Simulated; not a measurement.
## Ni on an In site in InP

All numbers below come from DFT PBE, scalar-relativistic, plane waves, PAW. (420 eV cutoff, 2×2×2 k-mesh, shifted by half a step, Gaussian smearing of 0.01 eV, collinear spin)

Host crystal, relaxed:

```cif
data_structure
_symmetry_space_group_name_H-M 'P 1'
_symmetry_Int_Tables_number 1
_cell_length_a 4.2063
_cell_length_b 4.2063
_cell_length_c 6.9051
_cell_angle_alpha 90.000
_cell_angle_beta 90.000
_cell_angle_gamma 120.000
_cell_volume 105.80
loop_
_atom_site_label
_atom_site_type_symbol
_atom_site_fract_x
_atom_site_fract_y
_atom_site_fract_z
_atom_site_occupancy
In1 In 0.66667 0.33333 0.50017 1
In2 In 0.33333 0.66667 0.00017 1
P1 P 0.66667 0.33333 0.87483 1
P2 P 0.33333 0.66667 0.37483 1
```

Supercell of 48 atoms, rows in host cell vectors: 2 2 1; -2 0 1; 0 -2 1. Atoms relax at the host's cell, keeping the symmetry that the supercell leaves at the site. The cell is small, so energies carry finite-size errors of tenths of an eV. The host's Kohn–Sham gap is 0.50 eV. Atoms are taken from and returned to the elements' standard states. Charged cells are corrected for image charges with the computed static dielectric tensor (mean 14.2) and aligned with the host's potential at far atoms (alignment terms reach 0.19 eV). No band-filling term is added, and the Fermi level counts from the host's valence band top.

Defect: Ni on an In site set at (0.667, 0.333, 0.500) of the host cell. Before relaxation its nearest neighbours are 3 P at 2.58 Å, 1 P at 2.59 Å.

```json
{"charge": "+1", "E_f at the valence band top (eV)": "1.71", "over the neutral state (eV)": "0.05", "moment (μB)": "2.00", "largest move (Å)": "0.31", "atoms near the site": "3 P at 2.27 Å, 1 P at 2.29 Å"}
{"charge": "0", "E_f at the valence band top (eV)": "1.66", "over the neutral state (eV)": "0.00", "moment (μB)": "3.00", "largest move (Å)": "0.28", "atoms near the site": "3 P at 2.30 Å, 1 P at 2.31 Å"}
```

Among the charges computed the stable one is 0 at the valence band top and stays so across the gap. In charge +1 the extra carrier would gain by moving to a band edge of the host, so it isn't bound in the gap. In charge +1 the cell has partly filled bands: a level of the defect may be part filled, the carrier may sit in the host's bands, or levels may cross between the k points, so transitions that involve it are doubtful.

Cost: 6 of the runs behind this needed 5.6 s to 8.5 min of wall time each (median 32 s), on 1 to 4 threads of Arm Neoverse V1 or Arm Neoverse V2 (where recorded). Of these: PBE single point, 33 s on 4 threads; PBE relaxation (2 runs), 5.4 to 8.5 min each on 4 threads. Launch command of the longest: `dft run input.yaml --threads 4 --pin off --max-ram 6144MiB --backend cpu --events-out ev --progress --plain --runs-dir out`. The times give a sense of scale, and aren't a controlled comparison. Some machines were shared, so the times are rough. The program was a development build.
